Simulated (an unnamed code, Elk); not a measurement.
## YTl: density and ELF between two neighbours

```xyz
2
Lattice="3.7776 0.0000 0.0000 0.0000 3.7776 0.0000 0.0000 0.0000 3.7776" Properties=species:S:1:pos:R:3 pbc="T T T"
Y     1.8888    1.8888    1.8888
Tl    0.0000    0.0000    0.0000
```

Atom numbers follow the list: Y1, Tl2.

Structure from Materials Project entry mp-11575 (possibly hypothetical), not relaxed further.

Spin–orbit coupling is left out, though it moves levels of the heavy atoms by tenths of an eV or more.

These are results of DFT, PBE, all-electron APW+lo, Dirac cores, scalar-relativistic bands (Elk 11.2.3 with local patches), not measurements.

The runs use a Γ-centred 9×9×9 k mesh, Fermi–Dirac smearing of 0.0816 eV, R·Kmax = 8 on the mean sphere radius, lmax = 10, no spin polarisation; the unnamed code's LAPW agrees with Elk's plain run of this crystal in finding no gap (where the two part, Elk's levels and gaps are left out).

The line runs from the nucleus of Y1 to its nearest neighbour, Tl2 or a periodic image of it, 3.272 Å away.

Sphere radii: Y 2.60, Tl 2.80 bohr.

The ELF can kink where the line crosses a sphere's surface.

Rows next to the minimum are withheld:

| x (Å) | density (e/Å³) | ELF |
| --- | --- | --- |
| 0.111 | 461 | 0.32 |
| 0.222 | 130 | 0.77 |
| 0.333 | 28.1 | 0.53 |
| 0.444 | 7.57 | 0.20 |
| 0.554 | 4.17 | 0.46 |
| 0.665 | 2.71 | 0.76 |
| 0.776 | 1.66 | 0.79 |
| 0.887 | 0.954 | 0.70 |
| 0.998 | 0.543 | 0.48 |
| 1.996 | 0.286 | 0.34 |
| 2.107 | 0.403 | 0.33 |
| 2.218 | 0.61 | 0.33 |
| 2.329 | 1 | 0.36 |
| 2.440 | 1.79 | 0.44 |
| 2.551 | 3.44 | 0.55 |
| 2.662 | 6.89 | 0.64 |
| 2.772 | 13.6 | 0.61 |
| 2.883 | 27.7 | 0.34 |
| 2.994 | 111 | 0.53 |
| 3.105 | 488 | 0.55 |

Q: Where is the density lowest on the line, and how low?

A: 0.14 e/Å³, about 1.50 Å from Y1, where the ELF is 0.13.

Wall time of the runs with 2 atoms in the input: unnamed code, 31 s. They ran on one thread (processor not recorded). Time covers all that its run computed. The unnamed code was a development build.
